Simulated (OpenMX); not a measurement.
# Ti2Pd (I4/mmm) in OpenMX: reference runs

How does Ti2Pd come out in PBE? The cell is run as given.

Program: OpenMX 3.8.5. These are calculated values, not measurements. Logs are shortened: lines on timing, memory, paths and dates and some standing lists are left out, and cuts for length are marked.

## 1. Starting point

The structure is tetragonal, space group I4/mmm (No. 139). The conventional cell has a = 3.090 Å, b = 3.090 Å, c = 10.054 Å, α = 90.00°, β = 90.00°, γ = 90.00°. Pd (site symmetry 4/mmm) has 8 Ti at 2.71 Å and 4 Pd at 3.09 Å as nearest neighbours. Ti (site symmetry 4mm) has 4 Pd at 2.71 Å and 8 Ti at 2.84 to 3.09 Å as nearest neighbours.

## 2. Single point, PBE

File Ti2Pd.dat:

```
System.CurrrentDirectory             ./
System.Name                          Ti2Pd
DATA.PATH                            ./DFT_DATA13
level.of.stdout                      1
level.of.fileout                     0
Species.Number                       2
<Definition.of.Atomic.Species
  Pd  Pd7.0-s3p2d2           Pd_PBE13
  Ti  Ti7.0-s3p2d2           Ti_PBE13
Definition.of.Atomic.Species>

Atoms.Number                         3
Atoms.SpeciesAndCoordinates.Unit     FRAC
<Atoms.SpeciesAndCoordinates
    1  Pd    0.0000000000    0.0000000000    0.0000000000   8.000  8.000
    2  Ti    0.6600000000    0.6600000000    0.0000000000   6.000  6.000
    3  Ti    0.3400000000    0.3400000000    0.0000000000   6.000  6.000
Atoms.SpeciesAndCoordinates>

Atoms.UnitVectors.Unit               Ang
<Atoms.UnitVectors
    -1.5450000000    1.5450000000    5.0270000000
     1.5450000000   -1.5450000000    5.0270000000
     1.5450000000    1.5450000000   -5.0270000000
Atoms.UnitVectors>

scf.XcType                           GGA-PBE
scf.SpinPolarization                 off
scf.ElectronicTemperature            580.226
scf.energycutoff                     400.0
scf.maxIter                          100
scf.EigenvalueSolver                 band
scf.Kgrid                            13 13 13
scf.Mixing.Type                      rmm-diisk
scf.Init.Mixing.Weight               0.05
scf.Min.Mixing.Weight                0.001
scf.Max.Mixing.Weight                0.3
scf.Mixing.History                   25
scf.Mixing.StartPulay                8
scf.criterion                        1.0e-8
scf.stress.tensor                    on
MD.Type                              nomd
```

Potentials or basis: OpenMX 2013 PBE set, Pd7.0-s3p2d2, Ti7.0-s3p2d2, grid cutoff 400 Ry.

Command:

```sh
openmx Ti2Pd.dat -nt 1 > Ti2Pd.std
```

Ti2Pd.out:

```text
Required cutoff energy (Ryd) for 3D-grids = 400.0000
      Used cutoff energy (Ryd) for 3D-grids = 410.5719, 410.5719, 422.0293
  Num. of grids of a-, b-, and c-axes = 36, 36, 27

  Num.Grid1.    36
  Num.Grid2.    36
  Num.Grid3.    27

  Cell_Volume =    323.908504842003 (Bohr^3)
  GridVol     =      0.009256644514 (Bohr^3)
  Cell vectors (bohr) of the grid cell (gtv)
    gtv_a = -0.081100740343,  0.081100740343,  0.263879237350
    gtv_b =  0.081100740343, -0.081100740343,  0.263879237350
    gtv_c =  0.108134320458,  0.108134320458, -0.351838983133
    |gtv_a| =  0.287727148654
    |gtv_b| =  0.287727148654
    |gtv_c| =  0.383636198206

***********************************************************

***********************************************************
                  SCF history at MD= 1
***********************************************************

   SCF=   1  NormRD=  1.000000000000  Uele= -43.536279868518
   SCF=   2  NormRD=  1.090434673509  Uele= -43.775787464950
   SCF=   3  NormRD=  0.988263544904  Uele= -43.845617891685
   SCF=   4  NormRD=  0.594261487091  Uele= -44.209382016532
   SCF=   5  NormRD=  0.368048283762  Uele= -44.544831282807
   SCF=   6  NormRD=  0.184718893881  Uele= -44.808287212144
   SCF=   7  NormRD=  0.112261507969  Uele= -44.917040076363
   SCF=   8  NormRD=  0.075375754128  Uele= -44.952456135357
   SCF=   9  NormRD=  0.092937062026  Uele= -44.992495906156
   SCF=  10  NormRD=  0.033504543726  Uele= -44.963447129497
   SCF=  11  NormRD=  0.002774193021  Uele= -44.981366655424
   SCF=  12  NormRD=  0.000145714683  Uele= -44.981170291992
   SCF=  13  NormRD=  0.000239856210  Uele= -44.981137261586
   SCF=  14  NormRD=  0.000016204808  Uele= -44.981181527446
   SCF=  15  NormRD=  0.000024710682  Uele= -44.981179286899
   SCF=  16  NormRD=  0.000006101155  Uele= -44.981179259572
   SCF=  17  NormRD=  0.000000195452  Uele= -44.981179192213
   SCF=  18  NormRD=  0.000000027134  Uele= -44.981179236049
   SCF=  19  NormRD=  0.000000003774  Uele= -44.981179239786

***********************************************************
        Total energy (Hartree) at MD = 1
***********************************************************

  Uele.        -44.981179239786

  Ukin.         90.115035349650
  UH0.       -3139.839542531534
  UH1.           0.016874498495
  Una.        -103.110114985469
  Unl.           3.791420936858
  Uxc0.        -16.156314166120
  Uxc1.        -16.156314166120
  Ucore.      2963.978497306628
  Uhub.          0.000000000000
  Ucs.           0.000000000000
  Uzs.           0.000000000000
  Uzo.           0.000000000000
  Uef.           0.000000000000
  UvdW           0.000000000000
  Utot.       -217.360457757613

  Note:
[... 19 lines left out ...]
  (see also PRB 72, 045121(2005) for the energy contributions)

  Chemical potential (Hartree)      -0.218516098982

***********************************************************
           Eigenvalues (Hartree) of SCF KS-eq.
***********************************************************

   Chemical Potential (Hatree) =  -0.21851609898177
   Number of States            =  40.00000000000001
   Eigenvalues
              Up-spin           Down-spin

   kloop=0
   k1=  -0.46154 k2=  -0.46154 k3=  -0.46154

    1   -2.31506090122288  -2.31506090122288
    2   -2.31141470206437  -2.31141470206437
    3   -2.09149568583987  -2.09149568583987
    4   -2.08909357491658  -2.08909357491658
    5   -2.08907053270038  -2.08907053270038
    6   -1.44502314821284  -1.44502314821284
[... 20 lines left out ...]
   27   -0.11711228619286  -0.11711228619286
   28   -0.10882571884532  -0.10882571884532
   [... 29 higher levels ...]

   kloop=1
   k1=  -0.46154 k2=  -0.46154 k3=  -0.38461

    1   -2.31445040038312  -2.31445040038312
    2   -2.31138308465633  -2.31138308465633
    3   -2.09170605942698  -2.09170605942698
    4   -2.08981009814835  -2.08981009814835
    5   -2.08963618251917  -2.08963618251917
    6   -1.44547759899278  -1.44547759899278
[... 20 lines left out ...]
   27   -0.11847587726201  -0.11847587726201
   28   -0.10704527287557  -0.10704527287557
   [... 29 higher levels ...]

   [... 1096 further k-points ...]

   kloop=1098
   k1=   0.00000 k2=  -0.00000 k3=   0.00000

    1   -2.31562178103292  -2.31562178103292
    2   -2.31121550521387  -2.31121550521387
    3   -2.09164454009718  -2.09164454009718
    4   -2.08885608068981  -2.08885608068981
    5   -2.08880529967845  -2.08880529967845
    6   -1.44820109654298  -1.44820109654298
[... 20 lines left out ...]
   27   -0.12786542888298  -0.12786542888298
   28   -0.11899013351273  -0.11899013351273
   [... 29 higher levels ...]

***********************************************************
                   Mulliken populations
***********************************************************

  Total spin moment (muB)   0.000000000

                    Up spin      Down spin     Sum           Diff
      1   Pd      8.152832011  8.152832011  16.305664022   0.000000000
      2   Ti      5.923583994  5.923583994  11.847167989   0.000000000
      3   Ti      5.923583994  5.923583994  11.847167989   0.000000000

 Sum of MulP: up   =    20.00000 down          =    20.00000
              total=    40.00000 ideal(neutral)=    40.00000

  Decomposed Mulliken populations

    1   Pd          Up spin      Down spin     Sum           Diff
            multiple
  s           0    0.459532973  0.459532973   0.919065945   0.000000000
   sum over m      0.459532973  0.459532973   0.919065945   0.000000000
  s           1    0.006613544  0.006613544   0.013227087   0.000000000
   sum over m      0.006613544  0.006613544   0.013227087   0.000000000
  s           2    0.010116557  0.010116557   0.020233114   0.000000000
   sum over m      0.010116557  0.010116557   0.020233114   0.000000000
   sum over m+mul  0.476263073  0.476263073   0.952526147   0.000000000
  px          0    0.995852855  0.995852855   1.991705710   0.000000000
  py          0    0.995852855  0.995852855   1.991705709   0.000000000
  pz          0    0.995223816  0.995223816   1.990447633   0.000000000
   sum over m      2.986929526  2.986929526   5.973859052   0.000000000
  px          1    0.072565076  0.072565076   0.145130152   0.000000000
  py          1    0.072565079  0.072565079   0.145130159   0.000000000
  pz          1    0.072623804  0.072623804   0.145247608   0.000000000
   sum over m      0.217753959  0.217753959   0.435507919   0.000000000
   sum over m+mul  3.204683485  3.204683485   6.409366970   0.000000000
  d3z^2-r^2   0    0.897550952  0.897550952   1.795101903   0.000000000
  dx^2-y^2    0    0.905178138  0.905178138   1.810356276   0.000000000
  dxy         0    0.907778656  0.907778656   1.815557311   0.000000000
  dxz         0    0.908401164  0.908401164   1.816802327   0.000000000
  dyz         0    0.908401164  0.908401164   1.816802328   0.000000000
   sum over m      4.527310073  4.527310073   9.054620146   0.000000000
  d3z^2-r^2   1   -0.017874464 -0.017874464  -0.035748928   0.000000000
  dx^2-y^2    1   -0.013276755 -0.013276755  -0.026553510   0.000000000
  dxy         1   -0.007352927 -0.007352927  -0.014705855   0.000000000
  dxz         1   -0.008460237 -0.008460237  -0.016920475   0.000000000
  dyz         1   -0.008460237 -0.008460237  -0.016920473   0.000000000
   sum over m     -0.055424620 -0.055424620  -0.110849241   0.000000000
   sum over m+mul  4.471885452  4.471885452   8.943770905   0.000000000

    2   Ti          Up spin      Down spin     Sum           Diff
            multiple
  s           0    0.992642135  0.992642135   1.985284270   0.000000000
   sum over m      0.992642135  0.992642135   1.985284270   0.000000000
  s           1    0.315412975  0.315412975   0.630825950   0.000000000
   sum over m      0.315412975  0.315412975   0.630825950   0.000000000
  s           2    0.006831708  0.006831708   0.013663416   0.000000000
   sum over m      0.006831708  0.006831708   0.013663416   0.000000000
   sum over m+mul  1.314886818  1.314886818   2.629773636   0.000000000
  px          0    0.981567228  0.981567228   1.963134456   0.000000000
  py          0    0.981567227  0.981567227   1.963134454   0.000000000
  pz          0    0.981047602  0.981047602   1.962095205   0.000000000
   sum over m      2.944182057  2.944182057   5.888364115   0.000000000
  px          1    0.110129989  0.110129989   0.220259979   0.000000000
  py          1    0.110129995  0.110129995   0.220259990   0.000000000
  pz          1    0.115994003  0.115994003   0.231988005   0.000000000
   sum over m      0.336253987  0.336253987   0.672507974   0.000000000
   sum over m+mul  3.280436044  3.280436044   6.560872088   0.000000000
  d3z^2-r^2   0    0.230050356  0.230050356   0.460100713   0.000000000
  dx^2-y^2    0    0.283064870  0.283064870   0.566129741   0.000000000
  dxy         0    0.257597809  0.257597809   0.515195617   0.000000000
  dxz         0    0.302392010  0.302392010   0.604784021   0.000000000
  dyz         0    0.302392025  0.302392025   0.604784050   0.000000000
   sum over m      1.375497071  1.375497071   2.750994141   0.000000000
  d3z^2-r^2   1   -0.007663144 -0.007663144  -0.015326289   0.000000000
  dx^2-y^2    1   -0.009163144 -0.009163144  -0.018326289   0.000000000
  dxy         1   -0.011191719 -0.011191719  -0.022383439   0.000000000
  dxz         1   -0.009608965 -0.009608965  -0.019217930   0.000000000
  dyz         1   -0.009608965 -0.009608965  -0.019217931   0.000000000
   sum over m     -0.047235938 -0.047235938  -0.094471877   0.000000000
   sum over m+mul  1.328261132  1.328261132   2.656522265   0.000000000

    3   Ti          Up spin      Down spin     Sum           Diff
            multiple
  s           0    0.992642135  0.992642135   1.985284270   0.000000000
   sum over m      0.992642135  0.992642135   1.985284270   0.000000000
  s           1    0.315412975  0.315412975   0.630825950   0.000000000
   sum over m      0.315412975  0.315412975   0.630825950   0.000000000
  s           2    0.006831708  0.006831708   0.013663416   0.000000000
   sum over m      0.006831708  0.006831708   0.013663416   0.000000000
   sum over m+mul  1.314886818  1.314886818   2.629773636   0.000000000
  px          0    0.981567228  0.981567228   1.963134456   0.000000000
  py          0    0.981567227  0.981567227   1.963134454   0.000000000
  pz          0    0.981047602  0.981047602   1.962095205   0.000000000
   sum over m      2.944182057  2.944182057   5.888364115   0.000000000
  px          1    0.110129989  0.110129989   0.220259979   0.000000000
  py          1    0.110129995  0.110129995   0.220259990   0.000000000
  pz          1    0.115994003  0.115994003   0.231988005   0.000000000
   sum over m      0.336253987  0.336253987   0.672507974   0.000000000
   sum over m+mul  3.280436044  3.280436044   6.560872088   0.000000000
  d3z^2-r^2   0    0.230050356  0.230050356   0.460100713   0.000000000
  dx^2-y^2    0    0.283064870  0.283064870   0.566129741   0.000000000
  dxy         0    0.257597809  0.257597809   0.515195617   0.000000000
  dxz         0    0.302392010  0.302392010   0.604784021   0.000000000
  dyz         0    0.302392025  0.302392025   0.604784050   0.000000000
   sum over m      1.375497071  1.375497071   2.750994141   0.000000000
  d3z^2-r^2   1   -0.007663144 -0.007663144  -0.015326289   0.000000000
  dx^2-y^2    1   -0.009163144 -0.009163144  -0.018326289   0.000000000
  dxy         1   -0.011191719 -0.011191719  -0.022383439   0.000000000
  dxz         1   -0.009608965 -0.009608965  -0.019217930   0.000000000
  dyz         1   -0.009608965 -0.009608965  -0.019217931   0.000000000
   sum over m     -0.047235938 -0.047235938  -0.094471877   0.000000000
   sum over m+mul  1.328261132  1.328261132   2.656522265   0.000000000

***********************************************************
       xyz-coordinates (Ang) and forces (Hartree/Bohr)
***********************************************************

<coordinates.forces
  3
    1    Pd     0.00000   0.00000   0.00000  -0.000000000146 -0.000000000000  0.000000000001
    2    Ti     0.00000  -0.00000   6.63564  -0.000163281607 -0.000163369341  0.016596052239
    3    Ti    -0.00000   0.00000   3.41836   0.000163281753  0.000163369340 -0.016596052240
coordinates.forces>

***********************************************************
       Fractional coordinates of the final structure
***********************************************************

     1     Pd     0.00000000000000   0.00000000000000   0.00000000000000
     2     Ti     0.66000000000000   0.66000000000000  -0.00000000000000
     3     Ti     0.34000000000000   0.34000000000000  -0.00000000000000
```

It took 8.3 min on 1 thread of Arm Neoverse N1, shared host; peak memory 0.51 GiB.

Results:

- Free energy: -5914.6953 eV
- Pressure: 5.7 GPa
- Largest force: 0.853 eV/Å
- Band gap on the k mesh: none (metal or under the smearing width)
- Mulliken charges: Pd -0.31; Ti +0.15 e

Forces in eV/Å, atoms in the order of the input:
```
Pd   0.000  0.000  0.000
Ti  -0.008 -0.008  0.853
Ti   0.008  0.008 -0.853
```

Caveat: Mulliken charges move with the basis; the basis of atomic orbitals isn't converged, which shifts pressures, moduli and gaps.
